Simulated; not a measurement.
Crystal: CrB2.

```xyz
3
Lattice="2.9700 0.0000 0.0000 -1.4850 2.5721 0.0000 0.0000 0.0000 3.0700" Properties=species:S:1:pos:R:3 pbc="T T T"
Cr    0.0000    0.0000    0.0000
B     1.4850    0.8574    1.5350
B     0.0000    1.7147    1.5350
```

Base run:

- Program: an electronic-structure code
- Functional: BLYP
- Potentials or basis: built-in PAW
- Cutoff: 420 eV
- Density cutoff: 1680 eV
- k mesh: 10 × 10 × 9
- Occupations: fermi-dirac, width 0.05 eV
- Spin: collinear spin, ferromagnetic start
- Starting moments: [3.0, 0.0, 0.0] μB

Its results: band gap on the k mesh none (metal or under the smearing width); pressure 3.9 GPa; net moment 1.28 μB per cell; site moments Cr +1.21; B -0.01 μB.

Task: After a change of settings the same cell gave: band gap on the k mesh none (metal or under the smearing width); pressure -19.8 GPa; net moment 0.85 μB per cell; site moments Cr +0.79; B -0.00 μB. Which change was it?
A. functional from BLYP to r2SCAN; cutoff from 420 eV to 500 eV; density cutoff from 1680 eV to 2000 eV
B. functional from BLYP to PBEsol; hubbard terms from none to Cr d U = 1 eV; hubbard projectors from none to ortho-atomic (the default)
C. functional from BLYP to LDA
D. functional from BLYP to PBEsol

Result: C.

LDA binds more tightly than BLYP, so the same cell stands under less pressure.

Caveats: a cell with one magnetic atom can't hold antiferromagnetic order, which such compounds often take; the PAW data sets come from PBE, with cores solved anew for the run's functional, which leaves a small shift of forces and pressure; the potentials were made for another functional, which shifts forces and pressure (some runs); so large a pressure means that the cell lies far from this level's equilibrium, or that cutoff or potentials fall short (some runs).

Not every run made on this cell is shown here.

Cost: 15 timed runs behind this (inputs of 3 atoms) took 1.7 s to 4.4 min of wall time each (median 8.8 s), on 2 threads of various AMD EPYC, Arm Neoverse and Intel Xeon processors, plus one NVIDIA H100 GPU for 2 of the runs. Of these: LDA band structure, 1.7 s on 2 threads; LDA single point, 2.6 s on 2 threads; BLYP band structure, 3.4 s on 2 threads; r2SCAN band structure, 6.2 s on 2 threads. Each time covers all that its run computed. The hosts were shared with other jobs. The program was a development build.
